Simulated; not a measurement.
GdSi2Rh2:

```
Gd Rh Si
1.0
    -2.02712    2.02712    5.00637
     2.02712   -2.02712    5.00637
     2.02712    2.02712   -5.00637
Gd Rh Si
1 2 2
Direct
  0.00000 0.00000 0.00000
  0.25000 0.75000 0.50000
  0.75000 0.25000 0.50000
  0.37687 0.37687 0.00000
  0.62313 0.62313 0.00000
```

The cell is a database's computed one.

Base run:

- Program: an electronic-structure code
- Functional: r2SCAN
- Potentials or basis: built-in PAW
- Cutoff: 500 eV (not typed: the program's choice for these potentials)
- k mesh: 9 × 9 × 9
- Occupations: fermi-dirac, width 0.05 eV
- Spin: collinear spin, ferromagnetic start
- Starting moments: [7.0, 0.6, 0.6, 0.0, 0.0] μB

Its results: band gap on the k mesh none (metal or under the smearing width); pressure -0.3 GPa; net moment 7.24 μB per cell; site moments Gd +7.09; Rh +0.01; Si -0.01 μB; largest force 0.066 eV/Å.

The run is repeated on the same cell with these changes: functional from r2SCAN to PBE; cutoff from 500 eV (not typed: the program's choice for these potentials) to 420 eV (not typed: the program's choice for these potentials); occupations from fermi-dirac, width 0.05 eV to gaussian, width 0.012 eV. What comes out?

Band gap on the k mesh none (metal or under the smearing width); pressure 2.2 GPa; net moment 7.17 μB per cell; site moments Gd +6.99; Rh +0.03; Si -0.00 μB; largest force 0.156 eV/Å.

Caveats: spin-orbit coupling is left out, which moves the levels of the heavy elements; without U or exact exchange the f levels are misplaced, which can shift volumes; the magnetic or orbital state may not be the lowest (some runs); the PAW data sets come from PBE, with cores solved anew for the run's functional, which leaves a small shift of forces and pressure (some runs).

Wall times with 5 atoms in the input: PBE single point, 27 s; r2SCAN band structure, 84 s. They ran on 2 threads of Arm Neoverse V2. Launch command: `dft run input.yaml --threads 2 --pin off --max-ram 5632MiB --backend cpu --events-out ev --progress --plain --runs-dir out`. The times give a sense of scale, and aren't a controlled comparison. The hosts were shared, and the program was a development build.
